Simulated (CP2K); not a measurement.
# PdRh (R-3m) in CP2K: equation of state

How stiff is PdRh in PBEsol, and what volume does it want? The cell is scaled to several volumes.

Everything below comes from runs of CP2K 2026.2. Logs are shortened: lines on timing, memory, paths and dates and some standing lists are left out, and cuts for length are marked.

### 1 The crystal as given

The structure is trigonal, space group R-3m (No. 166). The conventional cell has a = 2.758 Å, b = 2.758 Å, c = 13.486 Å, α = 90.00°, β = 90.00°, γ = 120.00°. Around Pd (site symmetry -3m) lie 6 Rh at 2.75 Å and 6 Pd at 2.76 Å. Rh (site symmetry -3m) has 6 Pd at 2.75 Å and 6 Rh at 2.76 Å as nearest neighbours.

The cell comes from a database or a generator and needn't be the stable form of this composition.

### 2 Single point, PBEsol, 14.81 Å³/atom

pdrh_eos.inp reads:

```
&GLOBAL
  PROJECT pdrh_eos
  RUN_TYPE ENERGY_FORCE
  PRINT_LEVEL LOW
&END GLOBAL
&FORCE_EVAL
  METHOD QS
  STRESS_TENSOR ANALYTICAL
  &DFT
    BASIS_SET_FILE_NAME BASIS_MOLOPT_UZH
    POTENTIAL_FILE_NAME POTENTIAL_UZH
    &MGRID
      CUTOFF 500
      REL_CUTOFF 60
      NGRIDS 4
    &END MGRID
    &QS
      METHOD GPW
      EPS_DEFAULT 1.0E-10
    &END QS
    &KPOINTS
      SCHEME MONKHORST-PACK 11 11 11
      GAMMA_CENTERED T
      SYMMETRY T
      SYMMETRY_BACKEND SPGLIB
    &END KPOINTS
    &SCF
      SCF_GUESS ATOMIC
      EPS_SCF 1.0E-6
      MAX_SCF 100
      ADDED_MOS 16
      CHOLESKY OFF
      EPS_EIGVAL 1.0E-7
      &DIAGONALIZATION ON
        ALGORITHM STANDARD
      &END DIAGONALIZATION
      &MIXING ON
        METHOD BROYDEN_MIXING
        ALPHA 0.4
        BETA 1.5
        NBUFFER 8
      &END MIXING
      &SMEAR ON
        METHOD FERMI_DIRAC
        ELECTRONIC_TEMPERATURE [K] 580.226
      &END SMEAR
    &END SCF
    &XC
      &XC_FUNCTIONAL
        &GGA_X_PBE_SOL
        &END GGA_X_PBE_SOL
        &GGA_C_PBE_SOL
        &END GGA_C_PBE_SOL
      &END XC_FUNCTIONAL
    &END XC
    &PRINT
      &KPOINTS ON
      &END KPOINTS
      &MULLIKEN ON
      &END MULLIKEN
      &MO ON
        ENERGIES T
        OCCUPATION_NUMBERS T
        &EACH
          QS_SCF 0
        &END EACH
        ADD_LAST NUMERIC
      &END MO
    &END PRINT
  &END DFT
  &SUBSYS
    &CELL
      A 4.7690197085 0.0000000000 0.0000000000
      B 3.9712733968 2.6405561134 0.0000000000
      C 3.9712733968 1.1997732936 2.3522501211
      PERIODIC XYZ
    &END CELL
    &COORD
      SCALED
      Pd  0.0000000000 0.0000000000 0.0000000000
      Rh  0.5000000000 0.5000000000 0.5000000000
    &END COORD
    &KIND Pd
      BASIS_SET TZVP-MOLOPT-PBE-GTH-q18
      POTENTIAL GTH-PBE-q18
    &END KIND
    &KIND Rh
      BASIS_SET TZVP-MOLOPT-PBE-GTH-q17
      POTENTIAL GTH-PBE-q17
    &END KIND
    &PRINT
      &ATOMIC_COORDINATES ON
      &END ATOMIC_COORDINATES
      &CELL ON
      &END CELL
    &END PRINT
  &END SUBSYS
  &PRINT
    &FORCES ON
    &END FORCES
    &STRESS_TENSOR ON
    &END STRESS_TENSOR
  &END PRINT
&END FORCE_EVAL
```

Potentials or basis: POTENTIAL_UZH Pd GTH-PBE-q18, Rh GTH-PBE-q17; TZVP-MOLOPT-PBE-GTH basis.

Command:

```
$ OMP_NUM_THREADS=1 cp2k.psmp -i pdrh_eos.inp -o pdrh_eos.out
```

pdrh_eos.out:

```text

 CP2K| version string:                                       CP2K version 2026.2
 CP2K| Input file name                                              pdrh_eos.inp

 GLOBAL| Force Environment number                                              1
 GLOBAL| Basis set file name                                    BASIS_MOLOPT_UZH
 GLOBAL| Potential file name                                       POTENTIAL_UZH
 GLOBAL| MM Potential file name                                     MM_POTENTIAL
 GLOBAL| Coordinate file name                                      __STD_INPUT__
 GLOBAL| Method name                                                        CP2K
 GLOBAL| Project name                                                   pdrh_eos
 GLOBAL| Run type                                                   ENERGY_FORCE
 GLOBAL| FFT library                                                       FFTW3
 GLOBAL| Diagonalization library                                       ScaLAPACK
 GLOBAL| Cholesky decomposition library                                ScaLAPACK
 GLOBAL| DGEMM library                                                      BLAS
 GLOBAL| Direct generalized diagonalization requested                          F
 GLOBAL| Matrix multiplication library                                 ScaLAPACK
 GLOBAL| Global print level                                                  LOW
 GLOBAL| Total number of message passing processes                             1
 GLOBAL| Number of threads for this process                                    1
 GLOBAL| CPU model name                                                  UNKNOWN

 CELL| Volume [angstrom^3]:                                            29.621566
 CELL| Vector a [angstrom]:       4.769     0.000     0.000   |a| =     4.769020
 CELL| Vector b [angstrom]:       3.971     2.641     0.000   |b| =     4.769020
 CELL| Vector c [angstrom]:       3.971     1.200     2.352   |c| =     4.769020
 CELL| Angle (b,c), alpha [degree]:                                    33.620498
 CELL| Angle (a,c), beta  [degree]:                                    33.620498
 CELL| Angle (a,b), gamma [degree]:                                    33.620498
 CELL| Numerically orthorhombic:                                              NO
 CELL| Periodicity                                                           XYZ

 CELL_REF| Volume [angstrom^3]:                                        29.621566
 CELL_REF| Vector a [angstrom     4.769     0.000     0.000   |a| =     4.769020
 CELL_REF| Vector b [angstrom     3.971     2.641     0.000   |b| =     4.769020
 CELL_REF| Vector c [angstrom     3.971     1.200     2.352   |c| =     4.769020
 CELL_REF| Angle (b,c), alpha [degree]:                                33.620498
 CELL_REF| Angle (a,c), beta  [degree]:                                33.620498
 CELL_REF| Angle (a,b), gamma [degree]:                                33.620498
 CELL_REF| Numerically orthorhombic:                                          NO
 CELL_REF| Periodicity                                                       XYZ

[... 8 lines left out ...]
 TOTAL NUMBERS AND MAXIMUM NUMBERS

  Total number of            - Atomic kinds:                                   2
                             - Atoms:                                          2
                             - Shell sets:                                     2
[... 113 lines left out ...]
     6 Broy./Diag. 0.40E+00   19.4     0.02447385      -235.8883789805 -2.98E-02
     7 Broy./Diag. 0.40E+00   19.2     0.00836356      -235.9672168378 -7.88E-02
     8 Broy./Diag. 0.40E+00   19.3     0.00244906      -235.9436861088  2.35E-02
     9 Broy./Diag. 0.40E+00   19.2     0.00034848      -235.9418429029  1.84E-03
    10 Broy./Diag. 0.40E+00   19.1     0.00038096      -235.9410904026  7.53E-04
    11 Broy./Diag. 0.40E+00   19.3     0.00005892      -235.9410850539  5.35E-06
    12 Broy./Diag. 0.40E+00   19.3     0.00008291      -235.9410270994  5.80E-05
    13 Broy./Diag. 0.40E+00   19.1     0.00000273      -235.9409865179  4.06E-05
    14 Broy./Diag. 0.40E+00   19.1     0.00000105      -235.9409888733 -2.36E-06
    15 Broy./Diag. 0.40E+00   19.0     0.00000030      -235.9409864663  2.41E-06

  *** SCF run converged in    15 steps ***

  Electronic density on regular grids:        -34.9999999987        0.0000000013
  Core density on regular grids:               34.9999999988       -0.0000000012
  Total charge density on r-space grids:        0.0000000001
  Total charge density g-space grids:           0.0000000001

  Overlap energy of the core charge distribution:               0.00000000000000
  Self energy of the core charge distribution:               -418.50744544590179
  Core Hamiltonian energy:                                     99.35068732606453
  Hartree energy:                                             106.78635748734969
  Exchange-correlation energy:                                -23.56936793937961
  Electronic entropic energy:                                  -0.00121789354777
  Fermi energy:                                                 0.56615959773963

  Total energy:                                              -235.94098646633213
  Total energy (extrapolated to T->0):                       -235.94037751955824

 MO| EIGENVALUES AND OCCUPATION NUMBERS FOR K POINT 1
 MO|
 MO|  Index      Eigenvalue [a.u.]        Eigenvalue [eV]             Occupation
 MO|      1              -2.531025             -68.872703               2.000000
 MO|      2              -2.314348             -62.976620               2.000000
 MO|      3              -1.279523             -34.817584               2.000000
 MO|      4              -1.268521             -34.518212               2.000000
 MO|      5              -1.268521             -34.518212               2.000000
 MO|      6              -1.134830             -30.880306               2.000000
[... 546 lines left out ...]
 MO|     33               1.721882              46.854803               0.000000
 MO|     34               1.786178              48.604381               0.000000
 MO| Sum:                                                              37.923602
 MO| E(Fermi):            0.566160 a.u.         15.405986 eV

 [... the levels of further k-points ...]

 !-----------------------------------------------------------------------------!
                     Mulliken Population Analysis

 #  Atom  Element  Kind  Atomic population                           Net charge
       1     Pd       1         17.824600                              0.175400
       2     Rh       2         17.175400                             -0.175400
 # Total charge                             35.000000                 -0.000000

 !-----------------------------------------------------------------------------!

 ENERGY| Total FORCE_EVAL ( QS ) energy [hartree]           -235.940987082063515

 FORCES| Atomic forces [hartree/bohr]
 FORCES|   Atom     x               y               z               |f|
 FORCES|      1  3.13609472E-13  1.61491717E-13 -6.85188115E-15   3.52813582E-13
 FORCES|      2  5.77382119E-13  1.09865276E-13  4.44789140E-14   5.89422483E-13
 FORCES| Sum     8.90991591E-13  2.71356992E-13  3.76270329E-14
 FORCES| Total atomic force                                       9.32156867E-13

 STRESS| Analytical stress tensor [bar]
 STRESS|                        x                   y                   z
 STRESS|      x       -9.61066233549E+04   2.12644071148E+03   1.30247253761E+03
 STRESS|      y        2.12644071148E+03  -1.02502762500E+05   3.93493420785E+02
 STRESS|      z        1.30247253761E+03   3.93493420785E+02  -1.02904167855E+05
 STRESS| 1/3 Trace                                            -1.00504517903E+05
 STRESS| Determinant                                          -1.01307270421E+15

 STRESS| Eigenvectors and eigenvalues of the analytical stress tensor [bar]
 STRESS|                        1                   2                   3
 STRESS| Eigenvalues  -1.03145187976E+05  -1.03145187407E+05  -9.52231783268E+04
 STRESS|      x          -0.295476566796     -0.155600105067      0.942593340618
 STRESS|      y           0.467834071319      0.836682485317      0.284769556795
 STRESS|      z           0.832961511829     -0.525120011109      0.174425037608
```

Run time: 5.4 min. Hardware: 1 thread of Arm Neoverse V2, shared host; peak memory 0.6 GiB.

Results:

```
Free energy            : -6420.2808 eV
Pressure               : -10.1 GPa
Band gap on the k mesh : none (metal or under the smearing width)
Mulliken charges       : Pd +0.18; Rh -0.18 e
```

Caveat: Mulliken charges move with the basis; the potentials were made for another functional, which shifts forces and pressure; the basis of atomic orbitals isn't converged, which shifts pressures, moduli and gaps.

### 3 Single point, PBEsol, 14.51 Å³/atom (volume scaled by 0.98)

Edit pdrh_eos.inp of step 2 so:

```diff
@@ -11,2 +11,3 @@
     POTENTIAL_FILE_NAME POTENTIAL_UZH
+    WFN_RESTART_FILE_NAME previous-RESTART.kp
     &MGRID
@@ -27,3 +28,3 @@
     &SCF
-      SCF_GUESS ATOMIC
+      SCF_GUESS RESTART
       EPS_SCF 1.0E-6
@@ -72,5 +73,5 @@
     &CELL
-      A 4.7690197085 0.0000000000 0.0000000000
-      B 3.9712733968 2.6405561134 0.0000000000
-      C 3.9712733968 1.1997732936 2.3522501211
+      A 4.7370119004 0.0000000000 0.0000000000
+      B 3.9446197521 2.6228337263 0.0000000000
+      C 3.9446197521 1.1917208812 2.3364627319
       PERIODIC XYZ
```

Potentials or basis: POTENTIAL_UZH Pd GTH-PBE-q18, Rh GTH-PBE-q17; TZVP-MOLOPT-PBE-GTH basis.

Command:

```
$ OMP_NUM_THREADS=1 cp2k.psmp -i pdrh_eos.inp -o pdrh_eos.out
```

It took 6.1 min on 1 thread of Arm Neoverse V2, shared host; peak memory 0.51 GiB.

It converged, with:

```yaml
Free_energy: -6420.3104 eV
Pressure: -5.9 GPa
Band_gap_on_the_k_mesh: none (metal or under the smearing width)
Mulliken_charges: Pd +0.19; Rh -0.19 e
```

Caveat: Mulliken charges move with the basis; the potentials were made for another functional, which shifts forces and pressure; the basis of atomic orbitals isn't converged, which shifts pressures, moduli and gaps.

### 4 Single point, PBEsol, 15.11 Å³/atom (volume scaled by 1.02)

Edit pdrh_eos.inp of step 3 so:

```diff
@@ -73,5 +73,5 @@
     &CELL
-      A 4.7370119004 0.0000000000 0.0000000000
-      B 3.9446197521 2.6228337263 0.0000000000
-      C 3.9446197521 1.1917208812 2.3364627319
+      A 4.8006035409 0.0000000000 0.0000000000
+      B 3.9975739871 2.6580437496 0.0000000000
+      C 3.9975739871 1.2077190437 2.3678283905
       PERIODIC XYZ
```

Command:

```
$ OMP_NUM_THREADS=1 cp2k.psmp -i pdrh_eos.inp -o pdrh_eos.out
```

Run time: 3.7 min. Hardware: 1 thread of Arm Neoverse V2, shared host; peak memory 0.6 GiB.

It converged, with:

```yaml
Free_energy: -6420.2367 eV
Pressure: -13.7 GPa
Band_gap_on_the_k_mesh: none (metal or under the smearing width)
Mulliken_charges: Pd +0.17; Rh -0.17 e
```

Caveat: Mulliken charges move with the basis; the potentials were made for another functional, which shifts forces and pressure; the basis of atomic orbitals isn't converged, which shifts pressures, moduli and gaps.

### 5 Single point, PBEsol, 14.22 Å³/atom (volume scaled by 0.96)

Edit pdrh_eos.inp of step 4 so:

```diff
@@ -73,5 +73,5 @@
     &CELL
-      A 4.8006035409 0.0000000000 0.0000000000
-      B 3.9975739871 2.6580437496 0.0000000000
-      C 3.9975739871 1.2077190437 2.3678283905
+      A 4.7045655951 0.0000000000 0.0000000000
+      B 3.9176009607 2.6048685479 0.0000000000
+      C 3.9176009607 1.1835581533 2.3204590602
       PERIODIC XYZ
```

Command:

```
$ OMP_NUM_THREADS=1 cp2k.psmp -i pdrh_eos.inp -o pdrh_eos.out
```

It took 3.9 min on 1 thread of Arm Neoverse V2, shared host; peak memory 0.54 GiB.

Results (log left out):

| Item | Value |
| --- | --- |
| Free energy | -6420.3236 eV |
| Pressure | -1.1 GPa |
| Band gap on the k mesh | none (metal or under the smearing width) |
| Mulliken charges | Pd +0.20; Rh -0.20 e |

Caveat: Mulliken charges move with the basis; the potentials were made for another functional, which shifts forces and pressure; the basis of atomic orbitals isn't converged, which shifts pressures, moduli and gaps.

### 6 Single point, PBEsol, 15.40 Å³/atom (volume scaled by 1.04)

Edit pdrh_eos.inp of step 5 so:

```diff
@@ -73,5 +73,5 @@
     &CELL
-      A 4.7045655951 0.0000000000 0.0000000000
-      B 3.9176009607 2.6048685479 0.0000000000
-      C 3.9176009607 1.1835581533 2.3204590602
+      A 4.8317771647 0.0000000000 0.0000000000
+      B 4.0235329871 2.6753042576 0.0000000000
+      C 4.0235329871 1.2155615949 2.3832043303
       PERIODIC XYZ
```

Potentials or basis: POTENTIAL_UZH Pd GTH-PBE-q18, Rh GTH-PBE-q17; TZVP-MOLOPT-PBE-GTH basis.

Command:

```
$ OMP_NUM_THREADS=1 cp2k.psmp -i pdrh_eos.inp -o pdrh_eos.out
```

Run time: 3.6 min. Hardware: 1 thread of Arm Neoverse V2, shared host; peak memory 0.59 GiB.

It converged, with:

```
Free energy            : -6420.1801 eV
Pressure               : -16.9 GPa
Band gap on the k mesh : none (metal or under the smearing width)
Mulliken charges       : Pd +0.16; Rh -0.16 e
```

Caveat: Mulliken charges move with the basis; the potentials were made for another functional, which shifts forces and pressure; the basis of atomic orbitals isn't converged, which shifts pressures, moduli and gaps.

### 7 Single point, PBEsol, 13.92 Å³/atom (volume scaled by 0.94)

Edit pdrh_eos.inp of step 6 so:

```diff
@@ -73,5 +73,5 @@
     &CELL
-      A 4.8317771647 0.0000000000 0.0000000000
-      B 4.0235329871 2.6753042576 0.0000000000
-      C 4.0235329871 1.2155615949 2.3832043303
+      A 4.6716654586 0.0000000000 0.0000000000
+      B 3.8902042534 2.5866520880 0.0000000000
+      C 3.8902042534 1.1752812520 2.3042315429
       PERIODIC XYZ
```

Command:

```
$ OMP_NUM_THREADS=1 cp2k.psmp -i pdrh_eos.inp -o pdrh_eos.out
```

Run time: 4.1 min. Hardware: 1 thread of Arm Neoverse V2, shared host; peak memory 0.54 GiB.

Results (log left out):

```
Free energy            : -6420.3181 eV
Pressure               : 4.3 GPa
Band gap on the k mesh : none (metal or under the smearing width)
Mulliken charges       : Pd +0.21; Rh -0.21 e
```

Caveat: Mulliken charges move with the basis; the potentials were made for another functional, which shifts forces and pressure; the basis of atomic orbitals isn't converged, which shifts pressures, moduli and gaps.

### 8 Single point, PBEsol, 15.70 Å³/atom (volume scaled by 1.06)

Edit pdrh_eos.inp of step 7 so:

```diff
@@ -73,5 +73,5 @@
     &CELL
-      A 4.6716654586 0.0000000000 0.0000000000
-      B 3.8902042534 2.5866520880 0.0000000000
-      C 3.8902042534 1.1752812520 2.3042315429
+      A 4.8625536452 0.0000000000 0.0000000000
+      B 4.0491612767 2.6923448715 0.0000000000
+      C 4.0491612767 1.2233042342 2.3983843850
       PERIODIC XYZ
```

Command:

```
$ OMP_NUM_THREADS=1 cp2k.psmp -i pdrh_eos.inp -o pdrh_eos.out
```

Wall time 5.9 min (1 thread of Arm Neoverse V2, shared host); peak memory 0.56 GiB.

The run converged. Its results:

| Quantity | Value |
| --- | --- |
| Free energy | -6420.1126 eV |
| Pressure | -19.6 GPa |
| Band gap on the k mesh | none (metal or under the smearing width) |
| Mulliken charges | Pd +0.15; Rh -0.15 e |

Caveat: Mulliken charges move with the basis; the potentials were made for another functional, which shifts forces and pressure; the basis of atomic orbitals isn't converged, which shifts pressures, moduli and gaps.

### 9 Equation of state, PBEsol

Potentials or basis: POTENTIAL_UZH Pd GTH-PBE-q18, Rh GTH-PBE-q17; TZVP-MOLOPT-PBE-GTH basis.

This step only gathers the single runs of the series.

Results:

```yaml
Equilibrium_volume: 14.15 Å³/atom
Bulk_modulus_at_fixed_shape_and_positions: 250 GPa
Pressure_derivative_of_the_bulk_modulus: 5.3
```

Energy against volume, from the lowest point:
| volume (Å³/atom) | energy (meV/atom) |
| --- | --- |
| 13.922 | 2.78 |
| 14.218 | 0.00 |
| 14.515 | 6.60 |
| 14.811 | 21.43 |
| 15.107 | 43.45 |
| 15.403 | 71.75 |
| 15.699 | 105.54 |

Caveat: the cell was scaled at fixed shape and fractional positions, which overstates the stiffness of a crystal with free parameters, most of all of layers and chains; the potentials were made for another functional, which shifts forces and pressure; the basis of atomic orbitals isn't converged, which shifts pressures, moduli and gaps.
